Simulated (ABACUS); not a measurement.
A run of ABACUS 3.10.1:

File INPUT:

```
INPUT_PARAMETERS
suffix              NbRu
calculation         scf
basis_type          pw
pseudo_dir          ./
symmetry            1
dft_functional      pbesol
ecutwfc             84
pseudo_rcut         7
nspin               1
nbands              19
ks_solver           dav
smearing_method     fd
smearing_sigma      0.00367493
scf_thr             1e-08
scf_nmax            100
mixing_type         broyden
mixing_beta         0.7
cal_force           1
cal_stress          1
out_chg             1
out_pot             2
out_elf             1
```

STRU

```
ATOMIC_SPECIES
Ru 101.0700 Ru.upf
Nb 92.9064 Nb.upf

LATTICE_CONSTANT
1.8897261246

LATTICE_VECTORS
3.1840000000 0.0000000000 0.0000000000
0.0000000000 3.1840000000 0.0000000000
0.0000000000 0.0000000000 3.1840000000

ATOMIC_POSITIONS
Direct

Ru
0.0
1
0.5035880000 0.5082400000 0.5094450000 1 1 1

Nb
0.0
1
0.0084900000 -0.0000960000 0.0009510000 1 1 1
```

Contents of KPT:

```
K_POINTS
0
Gamma
8 8 8 0 0 0
```

Potentials or basis: PseudoDojo NC SR 0.4.1 PBEsol standard, plane waves.

Launch:

```sh
$ OMP_NUM_THREADS=1 mpirun -np 4 abacus > log
```

Hardware: 4 MPI ranks on Intel(R) Xeon(R) 6975P-C (Granite Rapids), on a shared host.

Problem. Estimate the wall time of this run.

Solution. It took 44 s on 4 MPI ranks on Intel(R) Xeon(R) 6975P-C (Granite Rapids), on a shared host, peak memory 0.48 GiB a rank. Counts: scf iterations 9, k points 260, bands 19, ranks 4.
